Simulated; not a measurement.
# K: LDA, GGA and meta-GGA on one cell

How much do pressure and electronic structure of K hang on the functional? The cell is held and solved under LDA, r²SCAN, PBE. Some runs scale the volume too.

Program: an electronic-structure code. Level of theory: DFT, scalar-relativistic, functionals as named in each step. These are calculated values, not measurements.

## 1. Starting point

It takes space group Im-3m (No. 229, cubic). Conventional cell: a = 5.395 Å, b = 5.395 Å, c = 5.395 Å, α = 90.00°, β = 90.00°, γ = 90.00°.

Coordinates:

```cif
data_structure
_symmetry_space_group_name_H-M 'Im-3m'
_symmetry_Int_Tables_number 229
_cell_length_a 5.3951
_cell_length_b 5.3951
_cell_length_c 5.3951
_cell_angle_alpha 90.000
_cell_angle_beta 90.000
_cell_angle_gamma 90.000
_cell_volume 157.04
loop_
_atom_site_label
_atom_site_type_symbol
_atom_site_symmetry_multiplicity
_atom_site_Wyckoff_symbol
_atom_site_fract_x
_atom_site_fract_y
_atom_site_fract_z
_atom_site_occupancy
K1 K 2 a 0.00000 0.00000 0.00000 1
```

The file gives the conventional cell by its symmetry; the runs use the cell typed in the input.

## 2. LDA, LAPW

The input, input.yaml:

```yaml
crystal:
  lattice:
    - [-2.6975585167, 2.6975585167, 2.6975585167]
    - [2.6975585167, -2.6975585167, 2.6975585167]
    - [2.6975585167, 2.6975585167, -2.6975585167]
  atoms:
    - { symbol: K, position: [0.0, 0.0, 0.0] }
kpoints:
  mp_grid: { grid: [10, 10, 10] }
  band_path:
    path:
      - [0.0, 0.0, 0.0]
      - [0.5, -0.5, 0.5]
      - [0.0, 0.0, 0.5]
      - [0.0, 0.0, 0.0]
      - [0.25, 0.25, 0.25]
      - [0.5, -0.5, 0.5]
      - [0.25, 0.25, 0.25]
      - [0.0, 0.0, 0.5]
    npoints: 5
scf:
  occupations: { method: fermi_dirac, width: 0.05 }
hamiltonian:
  xc: lda
  pseudopotentials: { kind: all_electron, lapw: { basis_error: 0.0005 } }
output:
  forces: true
  stress: true
  eigenvalues: true
```

Started as:

```
$ dft run input.yaml --threads 1 --pin off --max-ram 2048MiB --backend cpu --events-out ev --progress --plain --runs-dir out
```

## 3. LDA, PAW

input.yaml: that of step 2 with these lines changed.

```diff
@@ -24,3 +24,3 @@
   xc: lda
-  pseudopotentials: { kind: all_electron, lapw: { basis_error: 0.0005 } }
+  pseudopotentials: { kind: paw }
 output:
@@ -29 +29,2 @@
   eigenvalues: true
+  efg: { contact_densities: true }
```

## 4. LDA, LAPW, volume × 0.96

The input, input.yaml:

```yaml
crystal:
  lattice:
    - [-2.661100554, 2.661100554, 2.661100554]
    - [2.661100554, -2.661100554, 2.661100554]
    - [2.661100554, 2.661100554, -2.661100554]
  atoms:
    - { symbol: K, position: [0.0, 0.0, 0.0] }
kpoints:
  mp_grid: { grid: [10, 10, 10] }
scf:
  occupations: { method: fermi_dirac, width: 0.05 }
hamiltonian:
  xc: lda
  pseudopotentials: { kind: all_electron, lapw: { basis_error: 0.0005 } }
output:
  forces: true
  stress: true
  eigenvalues: true
```

## 5. LDA, PAW, volume × 0.96

input.yaml: that of step 4 with these lines changed.

```diff
@@ -13,3 +13,3 @@
   xc: lda
-  pseudopotentials: { kind: all_electron, lapw: { basis_error: 0.0005 } }
+  pseudopotentials: { kind: paw }
 output:
@@ -18 +18,6 @@
   eigenvalues: true
+  efg: { contact_densities: true }
+  write_density: true
+  write_potential: true
+  elf: true
+  volumetric_format: npy
```

## 6. r²SCAN, LAPW

The input, input.yaml:

```yaml
crystal:
  lattice:
    - [-2.6975585167, 2.6975585167, 2.6975585167]
    - [2.6975585167, -2.6975585167, 2.6975585167]
    - [2.6975585167, 2.6975585167, -2.6975585167]
  atoms:
    - { symbol: K, position: [0.0, 0.0, 0.0] }
kpoints:
  mp_grid: { grid: [10, 10, 10] }
  band_path:
    path:
      - [0.0, 0.0, 0.0]
      - [0.5, -0.5, 0.5]
      - [0.0, 0.0, 0.5]
      - [0.0, 0.0, 0.0]
      - [0.25, 0.25, 0.25]
      - [0.5, -0.5, 0.5]
      - [0.25, 0.25, 0.25]
      - [0.0, 0.0, 0.5]
    npoints: 5
scf:
  occupations: { method: fermi_dirac, width: 0.05 }
hamiltonian:
  xc: r2scan
  pseudopotentials: { kind: all_electron, lapw: { basis_error: 0.0005 } }
output:
  forces: true
  stress: true
  eigenvalues: true
```

## 7. r²SCAN, PAW

input.yaml: that of step 6 with these lines changed.

```diff
@@ -24,3 +24,3 @@
   xc: r2scan
-  pseudopotentials: { kind: all_electron, lapw: { basis_error: 0.0005 } }
+  pseudopotentials: { kind: paw }
 output:
@@ -29 +29,2 @@
   eigenvalues: true
+  efg: { contact_densities: true }
```

## 8. r²SCAN, LAPW, volume × 0.96

The input, input.yaml:

```yaml
crystal:
  lattice:
    - [-2.661100554, 2.661100554, 2.661100554]
    - [2.661100554, -2.661100554, 2.661100554]
    - [2.661100554, 2.661100554, -2.661100554]
  atoms:
    - { symbol: K, position: [0.0, 0.0, 0.0] }
kpoints:
  mp_grid: { grid: [10, 10, 10] }
scf:
  occupations: { method: fermi_dirac, width: 0.05 }
hamiltonian:
  xc: r2scan
  pseudopotentials: { kind: all_electron, lapw: { basis_error: 0.0005 } }
output:
  forces: true
  stress: true
  eigenvalues: true
```

## 9. r²SCAN, PAW, volume × 0.96

input.yaml: that of step 8 with these lines changed.

```diff
@@ -13,3 +13,3 @@
   xc: r2scan
-  pseudopotentials: { kind: all_electron, lapw: { basis_error: 0.0005 } }
+  pseudopotentials: { kind: paw }
 output:
@@ -18 +18,6 @@
   eigenvalues: true
+  efg: { contact_densities: true }
+  write_density: true
+  write_potential: true
+  elf: true
+  volumetric_format: npy
```

## 10. PBE, LAPW

The input, input.yaml:

```yaml
crystal:
  lattice:
    - [-2.6975585167, 2.6975585167, 2.6975585167]
    - [2.6975585167, -2.6975585167, 2.6975585167]
    - [2.6975585167, 2.6975585167, -2.6975585167]
  atoms:
    - { symbol: K, position: [0.0, 0.0, 0.0] }
kpoints:
  mp_grid: { grid: [10, 10, 10] }
  band_path:
    path:
      - [0.0, 0.0, 0.0]
      - [0.5, -0.5, 0.5]
      - [0.0, 0.0, 0.5]
      - [0.0, 0.0, 0.0]
      - [0.25, 0.25, 0.25]
      - [0.5, -0.5, 0.5]
      - [0.25, 0.25, 0.25]
      - [0.0, 0.0, 0.5]
    npoints: 5
scf:
  occupations: { method: fermi_dirac, width: 0.05 }
hamiltonian:
  xc: pbe
  pseudopotentials: { kind: all_electron, lapw: { basis_error: 0.0005 } }
output:
  forces: true
  stress: true
  eigenvalues: true
```

## 11. PBE, PAW

input.yaml: that of step 10 with these lines changed.

```diff
@@ -24,3 +24,3 @@
   xc: pbe
-  pseudopotentials: { kind: all_electron, lapw: { basis_error: 0.0005 } }
+  pseudopotentials: { kind: paw }
 output:
@@ -29 +29,6 @@
   eigenvalues: true
+  efg: { contact_densities: true }
+  write_density: true
+  write_potential: true
+  elf: true
+  volumetric_format: npy
```

## 12. PBE, LAPW, volume × 0.96

The input, input.yaml:

```yaml
crystal:
  lattice:
    - [-2.661100554, 2.661100554, 2.661100554]
    - [2.661100554, -2.661100554, 2.661100554]
    - [2.661100554, 2.661100554, -2.661100554]
  atoms:
    - { symbol: K, position: [0.0, 0.0, 0.0] }
kpoints:
  mp_grid: { grid: [10, 10, 10] }
scf:
  occupations: { method: fermi_dirac, width: 0.05 }
hamiltonian:
  xc: pbe
  pseudopotentials: { kind: all_electron, lapw: { basis_error: 0.0005 } }
output:
  forces: true
  stress: true
  eigenvalues: true
```

## 13. PBE, PAW, volume × 0.96

input.yaml: that of step 12 with these lines changed.

```diff
@@ -13,3 +13,3 @@
   xc: pbe
-  pseudopotentials: { kind: all_electron, lapw: { basis_error: 0.0005 } }
+  pseudopotentials: { kind: paw }
 output:
@@ -18 +18,2 @@
   eigenvalues: true
+  efg: { contact_densities: true }
```

(Steps that only read results are left out.)

**Question.** What will these runs give? Wanted: pressure, LDA; pressure, PBE; pressure, r²SCAN; pressure, LDA, LAPW, volume × 0.96; pressure, r²SCAN, LAPW, volume × 0.96; pressure, PBE, LAPW, volume × 0.96.

**Answer**, as computed:

```
                             quantity      value
                 pressure, LDA (LAPW)  -0.61 GPa
                 pressure, PBE (LAPW)  -0.19 GPa
              pressure, r²SCAN (LAPW)  -0.08 GPa
   pressure, LDA, LAPW, volume × 0.96  -0.53 GPa
pressure, r²SCAN, LAPW, volume × 0.96   0.05 GPa
   pressure, PBE, LAPW, volume × 0.96  -0.07 GPa
```

**Reading.** LAPW pressures run LDA (-0.6 GPa) < PBE (-0.2 GPa) < r²SCAN (-0.1 GPa); a lower pressure means a smaller equilibrium volume. A straight line through the two PBE volumes puts zero pressure near 73.62 Å³/atom. A straight line through the two r²SCAN volumes puts zero pressure near 76.63 Å³/atom. Over the pairs set side by side here (LDA, LDA, r²SCAN, r²SCAN, PBE, PBE), PAW stays within 0.01 GPa of LAPW.

Timing: 12 timed runs behind this took 1.8 to 8.4 s of wall time each (median 3 s), on one thread of Arm Neoverse V1. The hosts were shared, so the times are rough. The program was a development build.
